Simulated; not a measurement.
The system is YbB6.

```
Yb B
1.0
     4.14440    0.00000    0.00000
     0.00000    4.14440    0.00000
     0.00000    0.00000    4.14440
Yb B
1 6
Direct
  0.00000 0.00000 0.00000
  0.50000 0.50000 0.79300
  0.50000 0.50000 0.20700
  0.50000 0.79300 0.50000
  0.79300 0.50000 0.50000
  0.50000 0.20700 0.50000
  0.20700 0.50000 0.50000
```

Base run:

| Quantity | Value |
| --- | --- |
| Program | unnamed code |
| Functional | PBEsol |
| Potentials or basis | built-in PAW |
| Cutoff | 420 eV (not typed: the program's choice for these potentials) |
| k mesh | 6 × 6 × 6 |
| Occupations | fermi-dirac, width 0.05 eV |
| Spin | collinear spin, ferromagnetic start |
| Starting moments | [1.2, 0.0, 0.0, 0.0, 0.0, 0.0, 0.0] μB |
| Fixed moment | 1.2 μB |

Its results: pressure -3.3 GPa; site moments Yb +0.57; B +0.03 μB; largest force 2.071 eV/Å.

Task: After a change of settings the same cell gave: pressure -2.5 GPa; site moments Yb +0.78; B +0.06 μB; largest force 2.413 eV/Å. Which change was it?
A. fixed moment from 1.2 μB to 0.8 μB; moments at the start from [1.2, 0.0, 0.0, 0.0, 0.0, 0.0, 0.0] to [0.8, 0.0, 0.0, 0.0, 0.0, 0.0, 0.0]
B. fixed moment from 1.2 μB to 2 μB; moments at the start from [1.2, 0.0, 0.0, 0.0, 0.0, 0.0, 0.0] to [2.0, 0.0, 0.0, 0.0, 0.0, 0.0, 0.0]
C. fixed moment from 1.2 μB to 1 μB; moments at the start from [1.2, 0.0, 0.0, 0.0, 0.0, 0.0, 0.0] to [1.0, 0.0, 0.0, 0.0, 0.0, 0.0, 0.0]

Result: B.

Caveats: the total moment is fixed, so each spin has its own Fermi level; the PAW data sets come from PBE, with cores solved anew for the run's functional, which leaves a small shift of forces and pressure; forces of over 1 eV/Å show positions far from the minimum, so gaps and moduli don't describe the material at rest; the thresholds are loose for stress.

Time and hardware: 7 timed runs behind this (PBEsol single point; inputs of 7 atoms) took 2.7 to 4 s of wall time each (median 3.2 s), on 4 threads of Arm Neoverse V2. Launch command: `dft run input.yaml --threads 4 --pin off --max-ram 11264MiB --backend cpu --events-out ev --progress --plain --runs-dir out`. The hosts were shared with other jobs. The program was a development build.
